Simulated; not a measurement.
**ScS: symmetry broken, then relaxed**

These are results of DFT PBE, scalar-relativistic, plane waves, PAW, not measurements. Cutoff 420 eV, Γ-centred 12×12×12 k-points, Gaussian smearing of 0.15 eV. No spin polarisation. Energies are free energies at this smearing, counted from the undisturbed cell; pressure is positive in compression.

Zero of the scan (relaxed at this level; it needn't be the usual structure):

```xyz
2
Lattice="0.0000 2.6090 2.6090 2.6090 0.0000 2.6090 2.6090 2.6090 0.0000" Properties=species:S:1:pos:R:3 pbc="T T T"
Sc    2.6090    2.6090    2.6090
S     0.0000    0.0000    0.0000
```

The atoms are displaced (Å, in the unstrained cell):

```tsv
atom	ux	uy	uz
Sc1	0.036	-0.040	-0.001
S2	-0.036	0.040	0.001
```

Cell and atoms are then relaxed.

Task: Does the relaxation return to the undisturbed structure?

Result: Yes (up to a choice of domain or origin): same space group and volume, and an energy 0.0 meV/atom from it. The disturbance itself cost 18.4 meV/atom. The final space group reads Fm-3m (tolerance 0.05 Å) and the volume changes by -0.07 %.

Final structure:

```
Sc S
1.0
     0.00000    2.60838    2.60837
     2.60838    0.00000    2.60837
     2.60838    2.60838    0.00000
Sc S
1 1
Direct
  0.50001 0.49999 0.50000
  0.99999 0.00001 0.00000
```

The relaxation, step by step (energy from the first step; small jumps at an unchanged geometry come where the plane waves are selected anew for the new cell):

| step | ΔE (meV/atom) | largest force component (eV/Å) | pressure (GPa) |
| --- | --- | --- | --- |
| 1 | 0.0 | 0.517 | 0.54 |
| 2 | -17.2 | 0.127 | 0.43 |
| 3 | -18.4 | 0.006 | -0.05 |
| 4 | -18.4 | 0.000 | 0.03 |
| 5 | -18.4 | 0.000 | 0.03 |

Cost: 3 runs of about 8.7 core-minutes in all, on Arm Neoverse N1 (shared hosts).